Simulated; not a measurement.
The elements of this relaxed trial crystal are hidden behind letters.

```
lattice vectors (Å)
   3.2196    0.0000    0.0000
  -1.6098    2.7882    0.0000
   0.0000    0.0000   14.8651
fractional positions
X 0.0000 0.0000 0.6597
X 0.0000 0.0000 0.3403
X 0.6667 0.3333 0.8415
X 0.6667 0.3333 0.1585
Z 0.0000 0.0000 0.0000
Z 0.3333 0.6667 0.5000
```

Computed with an electronic-structure code, DFT PBE, scalar-relativistic, plane waves, PAW. The final run on the 6-atom cell used 420 eV, a Γ-centred 12×12×4 mesh, 0.10 eV smearing and collinear spin.

```
Space group                                : P-6m2 (No. 187)
Conventional cell                          : a = 3.220 Å, c = 14.865 Å
Volume per atom                            : 22.24 Å³
Density                                    : 2.91 g/cm³
Formation energy                           : −0.11 eV/atom
Gap on the 12×12×4 mesh of the 6-atom cell : 0 eV (a metal)
Net moment per atom                        : 0.21 μB
```

Energies are uncorrected and count from the elements' standard states at the same level.

Q: X is a d-block element of period 4 and Z is a p-block element of period 3. Which elements are they?

A: X = Sc, Z = Al, so the formula is Sc2Al. Density times volume gives a mean mass of 2.91 × 22.24/1.6605 = 39.0 u per atom, and this set has 39.0 u. Among the elements that the hints allow, noble gases aside, only these give it. Sc on its first site is surrounded by 3 Al at 3.01 Å and 9 Sc at 3.22–3.28 Å; Sc on its second site is surrounded by 3 Al at 3.00 Å and 9 Sc at 3.22–3.28 Å; Al on its first site has 6 Sc at 3.00 Å and 6 Al at 3.22 Å; 1 more site not described.

Another magnetic order may lie lower. A structure relaxed within its symmetry needn't be a true minimum. Another cell of Sc2Al relaxed alike but without spin, in P6_3/mmc (a Materials Project cell), lies 242 meV/atom lower, so this cell isn't the stable form at this level.

Wall times with 6 atoms in the input, where recorded: PBE single point (2 runs), 4.8 to 18 s each; PBE cell relaxation (3 runs), 48 s to 3.9 min each. They ran on one thread of Intel Xeon Platinum 8488C (Sapphire Rapids). Launch command: `dft run input.yaml --threads 1 --pin off --max-ram 2560MiB --backend cpu --events-out ev --progress --plain --runs-dir out`. The times give a sense of scale, and aren't a controlled comparison. The hosts were shared with other jobs. The program was a development build.
